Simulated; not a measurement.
MgCl₂ (started from an entry of an open crystallographic database), relaxed with r2SCAN+rVV10: space group P-3m1 (No. 164), trigonal; conventional cell a = 3.623 Å, c = 5.837 Å, 22.12 Å³ an atom. Mg has 6 Cl at 2.50 Å; Cl has 3 Mg at 2.50 Å. One-shot G0W0@PBE in a plane-wave code on a 6×6×4 mesh (contour deformation, no spin-orbit coupling), from a PBE gap of 5.554 eV over the mesh points (the G0W0 gap is direct on the mesh); the number N of bands summed and the screening cutoff rise together. No spin polarisation and no zero-point or thermal motion.

```csv
N,cutoff (eV),1000/N,G0W0 gap (eV)
162,100,6.173,7.967
375,180,2.667,8.112
```

**Question.** Lay a straight line in 1000/N through these rows.

**Answer.** The slope is -0.0414 eV per unit of 1000/N and the intercept 8.222 eV.

**Question.** Predict the gap at N = 718 (260 eV).

**Answer.** 8.222 + (-0.0414) × 1.393 = 8.164 eV; the run gives 8.176 eV, +0.012 eV from the line.

**Question.** With that run's result added, what limit do the last two rows suggest?

**Answer.** Their slope is (8.176 − 8.112)/(1.393 − 2.667) = -0.0502, which meets 1/N = 0 at 8.25 eV, against 8.222 eV from the first line. The slope steepens, so 1/N isn't yet asymptotic and the true limit probably lies higher still; the k mesh isn't extrapolated.

Cost: 3 timed runs behind this (inputs of 3 atoms) needed 56 s to 4.2 min of wall time each, on one NVIDIA H100 GPU, with one thread of AMD EPYC 7R13 (Zen 3). The hosts were shared, so the times are rough. The program was a development build.
